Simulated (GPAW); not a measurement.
Runs of GPAW 26.7.0 on Ge. It takes space group I4_1/amd (No. 141, tetragonal). The conventional cell has a = 5.149 Å, b = 5.149 Å, c = 2.795 Å, α = 90.00°, β = 90.00°, γ = 90.00°. Around Ge (site symmetry -4m2) lie 6 Ge at 2.67 to 2.79 Å. This isn't the form of Ge at room conditions, which is diamond.

```csv
task,level,potentials or basis,spin,cell,k mesh,optimizer,fmax,max steps,target pressure,convergence,gap on the mesh (eV),pressure (GPa)
relaxation of cell and atoms,PBEsol,"PAW data sets generated in the run's folder for this functional, pw",off,relaxed to -1 GPa,11 × 11 × 11,BFGS,0.01 eV/Å,100,-1 GPa,density=1e-05 forces=0.0001,none,-1.0
band structure,PBEsol,"PAW data sets generated in the run's folder for this functional, pw",off,as given,11 × 11 × 11,-,-,-,-,-,-,-0.7
relaxation of cell and atoms,LDA,"the program's PAW data sets (release 1.2.1) made for this functional, pw",off,relaxed,11 × 11 × 11,LBFGS,0.02 eV/Å,100,-,density=1e-05 forces=0.0001,none,0.1
band structure,PBEsol,"PAW data sets generated in the run's folder for this functional, pw","SOC, no magnetisation",as given,8 × 8 × 8,-,-,-,-,-,-,(a)
```

Alike in all rows: cutoff (eV) 600; smearing fermi-dirac 0.05 eV.

**Question.** Estimate the missing entries.

**Answer.** (a) -0.9.

Caveats: the real-space grid changes only in steps as the cell moves (some runs); spin-orbit coupling was added after a scalar SCF, so levels and gaps hold it while energy, forces, pressure and moments don't (some runs); this program's spin-orbit splittings come out too wide for heavy elements (some runs).

A k mesh can miss the band edges, and rows without SOC leave out spin-orbit coupling on Ge.

A gap of «none» marks a metal or a gap under the smearing width.

Runs at the PBE level aren't shown here.

Wall time of the runs with 2 atoms in the input: PBEsol band structure (2 runs), 30 to 49 s each; LDA cell relaxation, 90 s; PBEsol cell relaxation, 2.1 min. They ran on one thread of Arm Neoverse V1. The times give a sense of scale, and aren't a controlled comparison. The hosts were shared with other jobs, which can slow a run.
